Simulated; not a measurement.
The system is TiOs.

```
Os Ti
1.0
     3.08000    0.00000    0.00000
     0.00000    3.08000    0.00000
     0.00000    0.00000    3.08000
Os Ti
1 1
Cartesian
  0.0000 0.0000 0.0000
  1.5400 1.5400 1.5400
```

Base run:

```yaml
Program: an electronic-structure code
Functional: LDA
Potentials_or_basis: all-electron LAPW, scalar-relativistic
Cutoff: 274 eV (chosen from the basis error)
Basis_error_allowed: 0.001 eV/atom
k_mesh: 9 × 9 × 9
Occupations: fermi-dirac, width 0.05 eV
Spin: no spin polarisation
```

Its results: pressure -10.1 GPa.

The run is repeated on the same cell with these changes: functional from LDA to PBEsol. What comes out?

Pressure -4.5 GPa.

PBEsol binds less tightly than LDA, so the same cell stands under more pressure.

Wall times with 2 atoms in the input: LDA band structure, 16 s; PBEsol band structure, 18 s. They ran on one thread of Arm Neoverse V1. This isn't a like-for-like benchmark. The hosts were shared with other jobs. The program was a development build.
